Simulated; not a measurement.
**Sr₂MgMoO₆, settings compared**

The command:

```bash
dft run input.yaml --threads 1 --pin off --max-ram 2560MiB --backend cpu --events-out ev --progress --plain --runs-dir out
```

Input:

```yaml
crystal:
  lattice:
    - [0.00037, 5.561162, 0.0]
    - [5.561702, 0.0, 0.0]
    - [2.779122, 2.779942, -3.956053]
  atoms:
    - { symbol: Sr, position: [0.2477, 0.7505, 0.5028] }
    - { symbol: Sr, position: [0.7523, 0.2495, 0.4972] }
    - { symbol: Mo, position: [0.0, 0.0, 0.0] }
    - { symbol: Mg, position: [0.5, 0.5, 0.0] }
    - { symbol: O, position: [0.25133, 0.23293, 0.51034] }
    - { symbol: O, position: [0.74867, 0.76707, 0.48966] }
    - { symbol: O, position: [0.20984, 0.26875, 0.009] }
    - { symbol: O, position: [0.79016, 0.73125, 0.991] }
    - { symbol: O, position: [0.27428, 0.78411, 0.98446] }
    - { symbol: O, position: [0.72572, 0.21589, 0.01554] }
kpoints:
  mp_grid: { grid: [4, 4, 5], shift: [0.0, 0.0, 0.0] }
magnetization:
  spin_polarized: false
scf:
  occupations: { method: fermi_dirac }
hamiltonian:
  pseudopotentials: { kind: paw }
  xc: pbe
basis:
  ecutwfc: 420
output:
  forces: true
  stress: true
  eigenvalues: true
```

Origin of the cell: a database entry, scaled a little.

The smearing width isn't typed, so it takes its default of 0.1 eV.

Output of this run (shortened):

```
Pseudopotentials: kind: paw
Pseudopotential: Sr, paw, valence charge 10, recommended cutoff 420 eV (normal), Sr.paw
Pseudopotential: Mo, paw, valence charge 14, recommended cutoff 420 eV (normal), Mo.paw
Pseudopotential: Mg, paw, valence charge 10, recommended cutoff 420 eV (normal), Mg.paw
Pseudopotential: O, paw, valence charge 6, recommended cutoff 420 eV (normal), O.paw
Functional definition: PBE
  exchange = pbe_x(kappa = kappa, mu = beta*pi^2/3)
  correlation = pbe_c(beta = beta)
Crystal: 10 atoms, lattice volume = 122.359 Å³
Basis set: ecut = 420 eV, 2421 PW (Γ), exchange–correlation on 80×80×80 points (8 copies of the dense FFT grid, shifted against one another)
Bands: 50, of which v1, the nominal top of the filled ones, is band 40 counted from 1 (39 counted from 0)
Symmetry: 2 space group operations
[… 10 lines left out …]
Initial density: superposition of atomic densities (neutral atoms: chi_scale 0, normalization atom), corrected by the library's trained network
Functional: x = pbe(κ = 0.804, μ = 0.219515), c = pbe(β = 0.066725)
SCF iter   1: F=—  HF=-17384.198531 eV  Δρ=8.82e-4  dr2=4.23e-4  defer=46
SCF iter   2: F=—  HF=-17384.202664 eV  Δρ=6.11e-4  dr2=6.26e-4  defer=60
SCF iter   3: F=—  HF=-17384.202864 eV  Δρ=3.38e-4  dr2=2.01e-4  defer=60
SCF iter   4: F=—  HF=-17384.202995 eV  Δρ=8.13e-5  dr2=1.36e-5  defer=33
SCF iter   5: F=—  HF=-17384.203019 eV  Δρ=1.81e-5  dr2=6.28e-7  defer=33
SCF iter   6: F=-17384.203019 eV  HF=-17384.203019 eV  Δρ=4.26e-6  dr2=3.07e-8
SCF 1 converged in 6 iterations: F = -17384.203019 eV  dr2 = 3.07e-8
SCF converged after 6 iterations
Free energy (F): -17384.203019 eV
Harris-Foulkes:  -17384.203019 eV  (|F-HF|=1.40e-8)
Internal energy: -17384.202989 eV  (E = F + TS)
E sigma→0 (E₀):  -17384.203004 eV
Entropy (-TS):   -0.000030 eV (-0.003 meV/atom)
Fermi energy:    10.437550 eV
--- Per-component energies (eV) ---
  E_band       = -552.513167
  E_kinetic    = 2064.550700
  E_local      = -5677.271978  (includes V_loc(G=0)·N_el)
  E_nonlocal   = 923.637373
  E_hartree    = 1880.954553
  E_xc         = -1007.853842
  E_vxc        = -1163.384457  (∫ρ·V_xc dr)
  E_paw        = -9827.854935  (= ΣΔE_a)
  E_vpaw       = -461.976523  (= ΣTr[D̂ρ^β])
  E_aug_tail   = 0.014611  (compensation charges beyond the density's cutoff)
  E_ewald      = -5740.379470
  E_smearing   = -0.000030  (= −TS)
  Σ components = -17384.203019   (vs F -17384.203019, Δ=0.00e0)
--- Forces (eV/Å), atoms counted from 1 ---
  atom   1  Sr     0.067002     0.090830     0.015218
  atom   2  Sr    -0.067002    -0.090830    -0.015218
  atom   3  Mo     0.000000     0.000000     0.000000
[… 2 lines left out …]
  atom   6  O     -0.724410     0.318525     0.740509
  atom   7  O     -0.634197    -0.224744     0.332353
  atom   8  O      0.634197     0.224744    -0.332353
  atom   9  O      0.853758    -0.288938    -0.741480
  atom  10  O     -0.853758     0.288938     0.741480
  max |Σ_I F_I| component: 0.00e0 eV/Å
--- Stress (GPa, compression-positive) ---
        2.195531       0.020373       1.779443
        0.020372       3.815937      -0.533378
        1.779443      -0.533378       3.024428
  P = ⅓ Tr σ = 3.0120 GPa (30.120 kbar)
```

The same input was run again with these changes:

1. `scf.eigensolver.kind` default → davidson
2. `magnetization` { spin_polarized: false } → { spin_polarized: true } (starts: small); typed moments: Sr1 0.2, Sr2 0.2, Mo3 0.2, Mg4 0.2, O5 0.2, O6 0.2, O7 0.2, O8 0.2, O9 0.2, O10 0.2
3. `scf.initial_density.chi_scale` default → 0.1; `hamiltonian.hubbard` default → { sites: [{ species: Mo, l: d, u_eff: 8.0 }], double_counting: fll }
4. `basis.ecutwfc` 420 → "25.7 Ry"; `crystal.symmetry` default → { detect: false }

| run | end | SCF iterations | P (GPa) | max force component (eV/Å) | gap on mesh (eV) | moment (μB) | ΔE(σ→0) (meV/atom) |
| --- | --- | --- | --- | --- | --- | --- | --- |
| base | converged | 6 | 3.01 | 0.854 | 1.99 | – | 0 |
| 1 | converged | 6 | 3.01 | 0.854 | 1.99 | – | 0.00 |
| 2 | converged | 12 | 3.01 | 0.854 | 1.99 | 0.00 | 0.00 |
| 3 | converged | 12 | 3.05 | 0.898 | 2.15 | – | – |
| 4 | converged | 6 | 3.04 | 0.870 | 1.99 | – | 54.47 |

Energies are compared only where functional, datasets, charge and starting cell are the same.

Not properties of the system: run 4 (too coarse or loose: `basis.ecutwfc` = "25.7 Ry").

Run 2: a starting moment was lost.
Run 4: the cutoff lies below the datasets' advice.

The base run took 15 s on 1 thread of Arm Neoverse V1, with other jobs on the host, peak memory 0.49 GiB, from the program's own first density.
